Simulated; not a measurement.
A run of the program is set up as follows.

The input input.yaml:

```yaml
crystal:
  lattice:
    - [3.72695436, 0.0, 0.0]
    - [0.0, 3.72695436, 0.0]
    - [0.0, 0.0, 3.72695436]
  atoms:
    - { symbol: Zn, position: [0.0, 0.0, 0.0] }
    - { symbol: Co, position: [0.5, 0.0, 0.5], spin: 2.5 }
    - { symbol: Co, position: [0.5, 0.5, 0.0], spin: 2.5 }
    - { symbol: Co, position: [0.0, 0.5, 0.5], spin: 2.5 }
    - { symbol: C, position: [0.5, 0.5, 0.5] }
hamiltonian:
  xc: pbe
  pseudopotentials: { kind: paw }
magnetization:
  spin_polarized: true
  initial_magnetization: 7.5
  spin_locking: { lock_magnetization: hard }
kpoints:
  mp_grid: { grid: [6, 6, 6] }
scf:
  occupations: { method: fermi_dirac, width: 0.05 }
  lower_state_search: "off"
output:
  forces: true
  stress: true
  eigenvalues: true
```

Potentials or basis: built-in PAW.

The run is started by

```console
$ dft run input.yaml --threads 2 --pin off --max-ram 5632MiB --backend cpu --events-out ev --progress --plain --runs-dir out
```

(1) Estimate the pressure.

Results:

(1) 31.1 GPa.

Caveat: the pressure on the cell as given is tens of GPa; the pressure holds a Pulay correction of +0.3 GPa for the finite cutoff; the total moment is fixed, so each spin has its own Fermi level; the thresholds are loose for stress.

Run time: the PBE single point behind this (5 atoms in its input) took 3.6 s on 2 threads of Intel Xeon Platinum 8259CL (Skylake/Cascade Lake), with a peak memory of 0.45 GiB. The host was shared with other jobs. The program was a development build.
